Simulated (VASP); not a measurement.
Here is a VASP 6.6.1 calculation.

The input INCAR:

```
SYSTEM = GeSe
PREC = Accurate
ENCUT = 520
EDIFF = 1E-6
ISMEAR = 0
SIGMA = 0.05
LREAL = .False.
LASPH = .True.
NELM = 60
ALGO = Normal
ISIF = 2
LWAVE = .False.
LCHARG = .False.
LDIPOL = .True.
IDIPOL = 3
DIPOL = 0.5 0.5 0.500
GGA = PS
IBRION = 2
NSW = 100
EDIFFG = -0.015
KPAR = 4
```

File KPOINTS:

```
Automatic mesh
0
Gamma
  2 6 1
  0 0 0
```

Contents of POSCAR:

```
GeSe
1.0
   10.7900000000      0.0000000000      0.0000000000
    0.0000000000      3.8200000000      0.0000000000
    0.0000000000      0.0000000000     19.1185600000
Ge Se
4 4
Direct
    0.1210000000      0.7500000000      0.5329899323
    0.6210000000      0.7500000000      0.4670100677
    0.3790000000      0.2500000000      0.4184415563
    0.8790000000      0.2500000000      0.5815584437
    0.8520000000      0.7500000000      0.4420385217
    0.6480000000      0.2500000000      0.5565868978
    0.1480000000      0.2500000000      0.4434131022
    0.3520000000      0.7500000000      0.5579614783
```

Potentials or basis: VASP PAW PBE potentials, release 64 (Ge_d, Se).

The run is started by

```bash
$ cat potpaw_PBE.64/Ge_d/POTCAR potpaw_PBE.64/Se/POTCAR > POTCAR
$ mpirun -np 8 vasp_std > vasp.out
```

Problem. What does it give for the band gap on the k mesh?

Solution. 1.32 eV, indirect (least direct gap 1.45 eV).

Problem. Estimate the energy gained by relaxing.

Solution. 498.1 meV/atom.

Final structure:
```
CELL_PARAMETERS angstrom
10.79000 0.00000 0.00000
0.00000 3.82000 0.00000
0.00000 0.00000 19.11856
ATOMIC_POSITIONS crystal
Ge 0.09040 0.75000 0.50006
Ge 0.59040 0.75000 0.49994
Ge 0.37936 0.25000 0.46754
Ge 0.87936 0.25000 0.53246
Se 0.86843 0.75000 0.44372
Se 0.66182 0.25000 0.58019
Se 0.16182 0.25000 0.41981
Se 0.36843 0.75000 0.55628
```

Caveat: without dispersion, layers of such crystals drift apart on relaxing, which shifts levels and gaps.

Cost: the PBEsol relaxation behind this (8 atoms in its input) took 39 min on 8 MPI ranks of Intel Xeon Platinum 8488C (Sapphire Rapids). The host was shared, so the time is rough.
